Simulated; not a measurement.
# ZrO2: Gd on a Zr site

Level of theory: PBE, collinear spin, scalar-relativistic; plane waves to 420 eV (PAW set soft_2), k-mesh 2×2×2 shifted by half a step.

The relaxed host crystal (Kohn–Sham gap 3.65 eV over the whole zone):

```xyz
12
Lattice="5.1896 0.0000 -0.0120 0.0000 5.2421 0.0000 -0.8921 0.0000 5.3037" Properties=species:S:1:pos:R:3 pbc="T T T"
Zr    3.0537    5.0125    4.1811
Zr    3.4998    2.8506    1.5292
Zr    0.7977    2.3915    3.7625
Zr    1.2437    0.2296    1.1107
O    -0.4211    0.9103    4.5074
O     0.0250    1.7108    1.8555
O     2.8273    1.3459    0.1232
O     1.9162    3.9670    2.5167
O     2.3813    1.2751    2.7751
O     1.4701    3.8962    5.1686
O     4.2724    3.5313    3.4362
O     4.7185    4.3318    0.7843
```

Supercell of 24 atoms, rows of the matrix [[-1,0,-1],[1,1,0],[1,-1,0]] times the cell vectors; Gd on a Zr site at (0.724, 0.956, 0.790) in fractions of the cell above. Atoms are relaxed at the host's cell; charged cells sit in a uniform background. The cell loses 1 of its 8 Zr, so this is a heavily doped crystal.

Question: How does the lattice relax around the defect, and where do the electrons go?

Answer: Distances from the Gd atom (Å), by shell of the perfect crystal:

| shell | perfect crystal | charge 0 | charge -1 |
| --- | --- | --- | --- |
| 2 O | 2.07 (2.06 to 2.08) | 2.20 | 2.20 |
| 3 O | 2.17 | 2.30 (2.27 to 2.32) | 2.30 (2.27 to 2.33) |
| 2 O | 2.28 (2.27 to 2.30) | 2.36 (2.34 to 2.37) | 2.36 |

```
charge  moment of the cell (μB)  moment on Gd (μB)  4f electrons on Gd  gap of the cell on the mesh (eV)                                carriers
     0                     6.50               6.68                 7.1                              0.00  in a band of the host or near its edge
    -1                     7.00               6.74                 7.1                              3.76                       none in the bands
```

On this mesh the host's own supercell has a gap of 3.85 eV.

The moment on Gd matches Gd3+ (4f7) at charge -1. At charge 0 the moment on Gd stays as at -1, so the hole isn't in its 4f shell. At charge 0 a carrier lies in a band of the host or at its edge (levels aligned by the semicore states), so it isn't shown to be bound to the defect (semilocal functionals spread carriers too far and can miss a bound one), and no level is taken from that state.

No formation energy is given, since the neutral cell holds a carrier in a band.

Relaxed cell at charge -1:

```
ZrO2 Gd_Zr charge -1
1.0
    -4.2974    0.0000   -5.2918
     5.1896    5.2421   -0.0120
     5.1896   -5.2421   -0.0120
Gd Zr O
1 7 16
Direct
  0.2097 0.4495 0.4825
  0.2107 0.9459 0.9882
  0.7108 0.4882 0.9444
  0.7083 0.9892 0.4431
  0.2885 0.0166 0.5561
  0.2960 0.5129 0.0541
  0.7886 0.0531 0.0087
  0.7930 0.5598 0.5145
  0.1498 0.7099 0.5390
  0.1608 0.1956 0.0385
  0.6507 0.0211 0.6944
  0.6641 0.5250 0.1979
  0.9708 0.3875 0.1173
  0.9799 0.9058 0.6470
  0.5343 0.3629 0.6129
  0.5195 0.8662 0.1023
  0.4778 0.1357 0.8937
  0.4961 0.6450 0.3854
  0.0078 0.0880 0.3556
  0.0281 0.6128 0.8656
  0.3510 0.4660 0.8186
  0.3363 0.9617 0.3029
  0.8413 0.8026 0.9668
  0.8260 0.2989 0.4706
```

Caveats: Gd without a U keeps its half-filled shell, but its 4f levels lie too near the Fermi level; open f or d shells may hold a state above the lowest; semilocal functionals make gaps too small, which shifts levels too; small supercell, so energies and levels can be off by tenths of an eV; only one start was made, so other minima are possible.

Timing: 6 of the runs behind this needed 1.3 to 95 s of wall time each (median 31 s), on 8 threads of Arm Neoverse V2. For example: PBE single point (24 atoms), 1.3 s; PBE cell relaxation (12 atoms), 22 s; PBE relaxation (2 runs, 24 atoms), 40 to 55 s each; PBE phonon run, 95 s. Launch command: `dft run input.yaml --threads 8 --pin off --max-ram 16384MiB --backend cpu --events-out ev --progress --plain --runs-dir out`. This isn't a like-for-like benchmark. The machines were shared, and the program was a development build.
